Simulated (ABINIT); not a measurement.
# Nb (Im-3m) in ABINIT: further runs

The runs below take Nb through equation of state, with LDA, r2SCAN.

All numbers are computed with ABINIT 10.8.3 (patched build); they aren't measurements. Logs are shortened: lines on timing, memory, paths and dates and some standing lists are left out, and cuts for length are marked. The log counts tension as positive stress, the text compression.

**Measured values to compare with.**

“Pressure effects on the electronic structure and superconductivity of (TaNb)0.67(HfZrTi)0.33 high entropy alloy”, 2019, arxiv:1910.08312 quotes, for a bulk crystal of Nb: bulk modulus 169 GPa.

The results are compared with them further down.

### 1 The crystal as given

The structure is cubic, space group Im-3m (No. 229). Conventional cell: a = 3.328 Å, b = 3.328 Å, c = 3.328 Å, α = 90.00°, β = 90.00°, γ = 90.00°. Nb (site symmetry m-3m) has 8 Nb at 2.88 Å as nearest neighbours.

### 2 Equation of state, LDA

Contents of run.abi:

```
# Datasets: one volume each
ndtset 7
getwfk -1
scalecart1 3*0.9795861087
scalecart2 3*0.9864848297
scalecart3 3*0.9932883884
scalecart4 3*1.0000000000
scalecart5 3*1.0066227096
scalecart6 3*1.0131594038
scalecart7 3*1.0196128224

# Pseudopotentials
pp_dirpath "./"
pseudos "Nb.LDA_PW-JTH.xml"

# Structure
acell 5.4462775076 5.4462775076 5.4462775076
rprim
    -0.5773502692     0.5773502692     0.5773502692
     0.5773502692    -0.5773502692     0.5773502692
     0.5773502692     0.5773502692    -0.5773502692
ntypat 1
znucl 41
natom 1
typat 1
xred
     0.0000000000     0.0000000000     0.0000000000

# Plane-wave basis
ecut 16.0
pawecutdg 32.0

# k points
kptopt 1
ngkpt 11 11 11
nshiftk 1
shiftk 0.0 0.0 0.0

# Exchange and correlation
ixc 7

# Bands and occupations
nband 11
occopt 3
tsmear 0.05 eV

# SCF cycle
nstep 100
tolvrs 1.0e-9

# Output
iomode 3
prtwf 1
prtden 0
prteig 0
prtebands 0
enunit 2
```

Potentials or basis: JTH PAW LDA v2.0.

Started as:

```bash
abinit run.abi > log 2>&1
```

run.abo:

```text
.Version 10.8.3 of ABINIT
 DATASET    1 : space group Im -3 m (#229); Bravais cI (body-center cubic)
================================================================================
 Values of the parameters that define the memory need for DATASET  1.
     intxc =       0    ionmov =       0      iscf =      17    lmnmax =      18
     lnmax =       6     mgfft =      20  mpssoang =       3    mqgrid =    3001
     natom =       1  nloc_mem =       2    nspden =       1   nspinor =       1
    nsppol =       1      nsym =      48    n1xccc =       1    ntypat =       1
    occopt =       3   xclevel =       1
       mpw =         370          nfft =        8000          nkpt =          56
 PAW method is used; the additional fine FFT grid is defined by:
   mgfftf=        30    nfftf =     27000
================================================================================
================================================================================
[... 71 lines left out ...]
 DATASET    7 : space group Im -3 m (#229); Bravais cI (body-center cubic)
================================================================================
 Values of the parameters that define the memory need for DATASET  7.
     intxc =       0    ionmov =       0      iscf =      17    lmnmax =      18
     lnmax =       6     mgfft =      20  mpssoang =       3    mqgrid =    3001
     natom =       1  nloc_mem =       2    nspden =       1   nspinor =       1
    nsppol =       1      nsym =      48    n1xccc =       1    ntypat =       1
    occopt =       3   xclevel =       1
       mpw =         414          nfft =        8000          nkpt =          56
 PAW method is used; the additional fine FFT grid is defined by:
   mgfftf=        30    nfftf =     27000
================================================================================
================================================================================

--------------------------------------------------------------------------------
------------- Echo of variables that govern the present computation ------------
--------------------------------------------------------------------------------
 -outvars: echo values of preprocessed input variables --------
            acell      5.4462775076E+00  5.4462775076E+00  5.4462775076E+00 Bohr
              amu      9.29063800E+01
             ecut      1.60000000E+01 Hartree
           enunit           2
           getwfk          -1
                       outvar_i_n : Printing only first  50 k-points.
              ixc           7
           jdtset        1    2    3    4    5    6    7
                       outvar_i_n : Printing only first  50 k-points.
         kptrlatt       11    0    0      0   11    0      0    0   11
          kptrlen1     5.86860757E+01
          kptrlen2     5.90993715E+01
          kptrlen3     5.95069663E+01
          kptrlen4     5.99090526E+01
          kptrlen5     6.03058128E+01
          kptrlen6     6.06974200E+01
[... 46 lines left out ...]

 chkinp: Checking input parameters for consistency, jdtset=   1.

 chkinp: Checking input parameters for consistency, jdtset=   2.
[... 40 lines left out ...]
 getcut: wavevector=  0.0000  0.0000  0.0000  ngfft=  30  30  30
         ecut(hartree)=     32.000   => boxcut(ratio)=   2.20820

 getcut : COMMENT -
  Note that boxcut > 2.2 ; recall that boxcut=Gcut(box)/Gcut(sphere) = 2
  is sufficient for exact treatment of convolution.
  Such a large boxcut is a waste : you could raise ecut
  e.g. ecut=   39.009241 Hartrees makes boxcut=2

--- Pseudopotential description ------------------------------------------------
- pspini: atom type   1  psp file is ./Nb.LDA_PW-JTH.xml
 Pseudopotential format is: paw10
 basis_size (lnmax)=  6 (lmn_size= 18), orbitals=   0   0   1   1   2   2
 Spheres core radius: rc_sph= 2.22094190
 Shapefunction is BESSEL type: shapef(r,l)=aa(1,l)*jl(q(1,l)*r)+aa(2,l)*jl(q(2,l)*r)
 Radius for shape functions =  1.90969629
 Compensation charge density is not taken into account in XC energy/potential

   2.00986716E+02                                ecore*ucvol(ha*bohr**3)
--------------------------------------------------------------------------------

================================================================================

--- !BeginCycle
iteration_state: {dtset: 1, }
solver: {iscf: 17, nstep: 100, nline: 4, wfoptalg: 10, }
tolerances: {tolvrs: 1.00E-09, }
...
[... 1213 lines left out ...]
-Cartesian components of stress tensor (GPa)         [Pressure= -1.9740E+01 GPa]
- sigma(1 1)=  1.97399423E+01  sigma(3 2)=  0.00000000E+00
- sigma(2 2)=  1.97399423E+01  sigma(3 1)=  0.00000000E+00
- sigma(3 3)=  1.97399423E+01  sigma(2 1)=  0.00000000E+00

== END DATASET(S) ==============================================================
================================================================================

 -outvars: echo values of variables after computation  --------
            acell      5.4462775076E+00  5.4462775076E+00  5.4462775076E+00 Bohr
           etotal1    -5.7723386705E+01
           etotal2    -5.7723107271E+01
           etotal3    -5.7722528844E+01
           etotal4    -5.7721678630E+01
           etotal5    -5.7720577977E+01
           etotal6    -5.7719246342E+01
           etotal7    -5.7717708347E+01
            fcart1    -0.0000000000E+00 -0.0000000000E+00 -0.0000000000E+00
            fcart2    -0.0000000000E+00 -0.0000000000E+00 -0.0000000000E+00
            fcart3    -0.0000000000E+00 -0.0000000000E+00 -0.0000000000E+00
            fcart4    -0.0000000000E+00 -0.0000000000E+00 -0.0000000000E+00
            fcart5    -0.0000000000E+00 -0.0000000000E+00 -0.0000000000E+00
            fcart6    -0.0000000000E+00 -0.0000000000E+00 -0.0000000000E+00
            fcart7    -0.0000000000E+00 -0.0000000000E+00 -0.0000000000E+00
            rprim1    -5.6556430356E-01  5.6556430356E-01  5.6556430356E-01
                       5.6556430356E-01 -5.6556430356E-01  5.6556430356E-01
                       5.6556430356E-01  5.6556430356E-01 -5.6556430356E-01
[... 17 lines left out ...]
                       5.8867373749E-01  5.8867373749E-01 -5.8867373749E-01
           strten1     6.5239422611E-05  6.5239422611E-05  6.5239422611E-05
                       0.0000000000E+00  0.0000000000E+00  0.0000000000E+00
           strten2     1.8976245860E-04  1.8976245860E-04  1.8976245860E-04
                       0.0000000000E+00  0.0000000000E+00  0.0000000000E+00
           strten3     3.0418435967E-04  3.0418435967E-04  3.0418435967E-04
                       0.0000000000E+00  0.0000000000E+00  0.0000000000E+00
           strten4     4.0901668641E-04  4.0901668641E-04  4.0901668641E-04
                       0.0000000000E+00  0.0000000000E+00  0.0000000000E+00
           strten5     5.0479979466E-04  5.0479979466E-04  5.0479979466E-04
                       0.0000000000E+00  0.0000000000E+00  0.0000000000E+00
           strten6     5.9207057469E-04  5.9207057469E-04  5.9207057469E-04
                       0.0000000000E+00  0.0000000000E+00  0.0000000000E+00
           strten7     6.7094700122E-04  6.7094700122E-04  6.7094700122E-04
                       0.0000000000E+00  0.0000000000E+00  0.0000000000E+00
 Calculation completed.
```

It took 30 s on 1 thread of Arm Neoverse V1, shared host; peak memory 0.1 GiB.

What came out:

- Equilibrium volume: 17.19 Å³/atom (rough: see the caveat)
- Bulk modulus: 186 GPa (rough)

Energy against volume, from the lowest point:
```csv
volume (Å³/atom),energy (meV/atom)
17.322,0.00
17.691,7.60
18.060,23.34
18.428,46.48
18.797,76.43
19.165,112.67
19.534,154.52
```

Caveat: pressures at fixed basis lie under the slope of the energies; the minimum lies near or beyond the end of the volumes run.

### 3 Equation of state, r2SCAN

Changes to run.abi since step 2:

```diff
@@ -13,3 +13,3 @@
 pp_dirpath "./"
-pseudos "Nb.LDA_PW-JTH.xml"
+pseudos "Nb.GGA_PBE-JTH.xml"
 
@@ -29,4 +29,4 @@
 # Plane-wave basis
-ecut 16.0
-pawecutdg 32.0
+ecut 19.0
+pawecutdg 38.0
 
@@ -39,3 +39,5 @@
 # Exchange and correlation
-ixc 7
+ixc -497498
+usekden 1
+pawxcdev 0
 
@@ -48,3 +50,3 @@
 nstep 100
-tolvrs 1.0e-9
+tolvrs 1.0e-7
```

Potentials or basis: JTH PAW PBE v2.0.

Started as:

```bash
abinit run.abi > log 2>&1
```

run.abo:

```text
.Version 10.8.3 of ABINIT
 DATASET    1 : space group Im -3 m (#229); Bravais cI (body-center cubic)
================================================================================
 Values of the parameters that define the memory need for DATASET  1.
     intxc =       0    ionmov =       0      iscf =      17    lmnmax =      18
     lnmax =       6     mgfft =      24  mpssoang =       3    mqgrid =    3001
     natom =       1  nloc_mem =       2    nspden =       1   nspinor =       1
    nsppol =       1      nsym =      48    n1xccc =       1    ntypat =       1
    occopt =       3   xclevel =       2
       mpw =         472          nfft =       13824          nkpt =          56
 PAW method is used; the additional fine FFT grid is defined by:
   mgfftf=        30    nfftf =     27000
================================================================================
================================================================================
[... 71 lines left out ...]
 DATASET    7 : space group Im -3 m (#229); Bravais cI (body-center cubic)
================================================================================
 Values of the parameters that define the memory need for DATASET  7.
     intxc =       0    ionmov =       0      iscf =      17    lmnmax =      18
     lnmax =       6     mgfft =      24  mpssoang =       3    mqgrid =    3001
     natom =       1  nloc_mem =       2    nspden =       1   nspinor =       1
    nsppol =       1      nsym =      48    n1xccc =       1    ntypat =       1
    occopt =       3   xclevel =       2
       mpw =         539          nfft =       13824          nkpt =          56
 PAW method is used; the additional fine FFT grid is defined by:
   mgfftf=        32    nfftf =     32768
================================================================================
================================================================================

--------------------------------------------------------------------------------
------------- Echo of variables that govern the present computation ------------
--------------------------------------------------------------------------------
 -outvars: echo values of preprocessed input variables --------
            acell      5.4462775076E+00  5.4462775076E+00  5.4462775076E+00 Bohr
              amu      9.29063800E+01
             ecut      1.90000000E+01 Hartree
           enunit           2
           getwfk          -1
                       outvar_i_n : Printing only first  50 k-points.
              ixc     -497498
           jdtset        1    2    3    4    5    6    7
                       outvar_i_n : Printing only first  50 k-points.
         kptrlatt       11    0    0      0   11    0      0    0   11
          kptrlen1     5.86860757E+01
          kptrlen2     5.90993715E+01
          kptrlen3     5.95069663E+01
          kptrlen4     5.99090526E+01
          kptrlen5     6.03058128E+01
          kptrlen6     6.06974200E+01
          kptrlen7     6.10840382E+01
            natom           1
            nband          11
           ndtset           7
            ngfft          24      24      24
          ngfftdg1         30      30      30
          ngfftdg2         30      30      30
          ngfftdg3         32      32      32
          ngfftdg4         32      32      32
          ngfftdg5         32      32      32
          ngfftdg6         32      32      32
          ngfftdg7         32      32      32
             nkpt          56
            nstep         100
             nsym          48
           ntypat           1
                       prtocc : prtvol=0, do not print more k-points.
           occopt           3
        pawecutdg      3.80000000E+01 Hartree
         pawxcdev           0
           prtden           0
        prtebands           0
           prteig           0
          prtkden           1
            rprim1    -5.6556430356E-01  5.6556430356E-01  5.6556430356E-01
                       5.6556430356E-01 -5.6556430356E-01  5.6556430356E-01
                       5.6556430356E-01  5.6556430356E-01 -5.6556430356E-01
            rprim2    -5.6954728199E-01  5.6954728199E-01  5.6954728199E-01
                       5.6954728199E-01 -5.6954728199E-01  5.6954728199E-01
                       5.6954728199E-01  5.6954728199E-01 -5.6954728199E-01
            rprim3    -5.7347531844E-01  5.7347531844E-01  5.7347531844E-01
                       5.7347531844E-01 -5.7347531844E-01  5.7347531844E-01
                       5.7347531844E-01  5.7347531844E-01 -5.7347531844E-01
            rprim4    -5.7735026920E-01  5.7735026920E-01  5.7735026920E-01
                       5.7735026920E-01 -5.7735026920E-01  5.7735026920E-01
                       5.7735026920E-01  5.7735026920E-01 -5.7735026920E-01
            rprim5    -5.8117389237E-01  5.8117389237E-01  5.8117389237E-01
                       5.8117389237E-01 -5.8117389237E-01  5.8117389237E-01
                       5.8117389237E-01  5.8117389237E-01 -5.8117389237E-01
            rprim6    -5.8494785453E-01  5.8494785453E-01  5.8494785453E-01
                       5.8494785453E-01 -5.8494785453E-01  5.8494785453E-01
                       5.8494785453E-01  5.8494785453E-01 -5.8494785453E-01
            rprim7    -5.8867373749E-01  5.8867373749E-01  5.8867373749E-01
                       5.8867373749E-01 -5.8867373749E-01  5.8867373749E-01
                       5.8867373749E-01  5.8867373749E-01 -5.8867373749E-01
          spgroup         229
           tolvrs      1.00000000E-07
           tsmear      1.83746611E-03 Hartree
            typat      1
          usekden           1
           useylm           1
                       outvars : Printing only first  50 k-points.
            znucl       41.00000

================================================================================

 chkinp: Checking input parameters for consistency, jdtset=   1.

 chkinp: Checking input parameters for consistency, jdtset=   2.
[... 42 lines left out ...]
 getcut: wavevector=  0.0000  0.0000  0.0000  ngfft=  30  30  30
         ecut(hartree)=     38.000   => boxcut(ratio)=   2.02638

--- Pseudopotential description ------------------------------------------------
- pspini: atom type   1  psp file is ./Nb.GGA_PBE-JTH.xml
 Pseudopotential format is: paw10
 basis_size (lnmax)=  6 (lmn_size= 18), orbitals=   0   0   1   1   2   2
 Spheres core radius: rc_sph= 2.22094190
 Shapefunction is BESSEL type: shapef(r,l)=aa(1,l)*jl(q(1,l)*r)+aa(2,l)*jl(q(2,l)*r)
 Radius for shape functions =  1.90969629
 Compensation charge density is not taken into account in XC energy/potential

   2.03574856E+02                                ecore*ucvol(ha*bohr**3)
--------------------------------------------------------------------------------

================================================================================

--- !BeginCycle
iteration_state: {dtset: 1, }
solver: {iscf: 17, nstep: 100, nline: 4, wfoptalg: 10, }
tolerances: {tolvrs: 1.00E-07, }
...
[... 1281 lines left out ...]
-Cartesian components of stress tensor (GPa)         [Pressure= -1.2348E+01 GPa]
- sigma(1 1)=  1.23477649E+01  sigma(3 2)=  0.00000000E+00
- sigma(2 2)=  1.23477649E+01  sigma(3 1)=  0.00000000E+00
- sigma(3 3)=  1.23477649E+01  sigma(2 1)=  0.00000000E+00

== END DATASET(S) ==============================================================
================================================================================

 -outvars: echo values of variables after computation  --------
            acell      5.4462775076E+00  5.4462775076E+00  5.4462775076E+00 Bohr
           etotal1    -4.3689439814E+01
           etotal2    -4.3689956575E+01
           etotal3    -4.3690135159E+01
           etotal4    -4.3689996679E+01
           etotal5    -4.3689574647E+01
           etotal6    -4.3688888096E+01
           etotal7    -4.3687971101E+01
            fcart1    -0.0000000000E+00 -0.0000000000E+00 -0.0000000000E+00
            fcart2    -0.0000000000E+00 -0.0000000000E+00 -0.0000000000E+00
            fcart3    -0.0000000000E+00 -0.0000000000E+00 -0.0000000000E+00
            fcart4    -0.0000000000E+00 -0.0000000000E+00 -0.0000000000E+00
            fcart5    -0.0000000000E+00 -0.0000000000E+00 -0.0000000000E+00
            fcart6    -0.0000000000E+00 -0.0000000000E+00 -0.0000000000E+00
            fcart7    -0.0000000000E+00 -0.0000000000E+00 -0.0000000000E+00
            rprim1    -5.6556430356E-01  5.6556430356E-01  5.6556430356E-01
                       5.6556430356E-01 -5.6556430356E-01  5.6556430356E-01
                       5.6556430356E-01  5.6556430356E-01 -5.6556430356E-01
[... 17 lines left out ...]
                       5.8867373749E-01  5.8867373749E-01 -5.8867373749E-01
           strten1    -2.7377702249E-04 -2.7377702249E-04 -2.7377702249E-04
                       0.0000000000E+00  0.0000000000E+00  0.0000000000E+00
           strten2    -1.3090261996E-04 -1.3090261996E-04 -1.3090261996E-04
                       0.0000000000E+00  0.0000000000E+00  0.0000000000E+00
           strten3     7.3576360985E-07  7.3576360985E-07  7.3576360985E-07
                       0.0000000000E+00  0.0000000000E+00  0.0000000000E+00
           strten4     1.2136716253E-04  1.2136716253E-04  1.2136716253E-04
                       0.0000000000E+00  0.0000000000E+00  0.0000000000E+00
           strten5     2.3099190483E-04  2.3099190483E-04  2.3099190483E-04
                       0.0000000000E+00  0.0000000000E+00  0.0000000000E+00
           strten6     3.3019368359E-04  3.3019368359E-04  3.3019368359E-04
                       0.0000000000E+00  0.0000000000E+00  0.0000000000E+00
           strten7     4.1969199825E-04  4.1969199825E-04  4.1969199825E-04
                       0.0000000000E+00  0.0000000000E+00  0.0000000000E+00
 Calculation completed.
```

Wall time 3 min (1 thread of Arm Neoverse V1, shared host); peak memory 0.14 GiB.

Results:

| Property | Result |
| --- | --- |
| Equilibrium volume | 18.08 Å³/atom |
| Bulk modulus | 181 GPa |
| Pressure derivative of the bulk modulus | 3.6 (rough: it moves with the points fitted) |

Energy against volume, from the lowest point:
```
volume (Å³/atom)  energy (meV/atom)
          17.322              18.92
          17.691               4.86
          18.060               0.00
          18.428               3.77
          18.797              15.25
          19.165              33.93
          19.534              58.89
```

Caveat: pressures at fixed basis lie under the slope of the energies; the PAW data sets were made with another functional, which shifts forces and pressure a little.

### 4 How close it comes

Step 3. A measured bulk modulus of Nb is 169 GPa (quoted in “Pressure effects on the electronic structure and superconductivity of (TaNb)0.67(HfZrTi)0.33 high entropy alloy”, 2019, arxiv:1910.08312); the calculated 181 GPa misses it by +7.0 %. The fit is for a static lattice scaled at fixed shape and fixed fractional positions.
